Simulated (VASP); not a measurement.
A run of VASP 6.6.1 is set up as follows.

The input INCAR:

```
SYSTEM = NiH
ALGO = Normal
EDIFF = 1E-7
ENCUT = 520
GGA = PE
ISIF = 2
ISMEAR = -1
ISPIN = 2
LASPH = .TRUE.
LCHARG = .FALSE.
LMAXMIX = 4
LORBIT = 11
LREAL = .FALSE.
LWAVE = .FALSE.
MAGMOM = 1 0
NBANDS = 16
NELM = 100
PREC = Accurate
SIGMA = 0.05
```

File KPOINTS:

```
k-points
0
G
  12 12 12
  0 0 0
```

POSCAR

```
NiH
1.0
    0.0000000000      1.8386712457      1.8386712457
    1.8386712457      0.0000000000      1.8386712457
    1.8386712457      1.8386712457      0.0000000000
Ni H
1 1
Direct
   -0.0092500000      0.0295330000     -0.0178010000
    0.5053720000      0.5020820000      0.4873110000
```

Potentials or basis: VASP PAW PBE potentials, release 64 (Ni, H).

Command:

```console
$ cat potpaw_PBE.64/Ni/POTCAR potpaw_PBE.64/H/POTCAR > POTCAR
$ mpirun -np 1 vasp_std > vasp.out
```

(1) Estimate the largest force.

(2) Predict the net moment.

(3) What does it give for the pressure?

(4) Estimate the band gap on the k mesh.

## Answers

(1) 0.082 eV/Å.

(2) 0.00 μB per cell.

(3) 8.0 GPa.

(4) none (metal or under the smearing width).

Cost: the PBE single point behind this (2 atoms in its input) took 4.4 min of wall time on one MPI rank of Intel Xeon Platinum 8488C (Sapphire Rapids). The host was shared, so the time is rough.
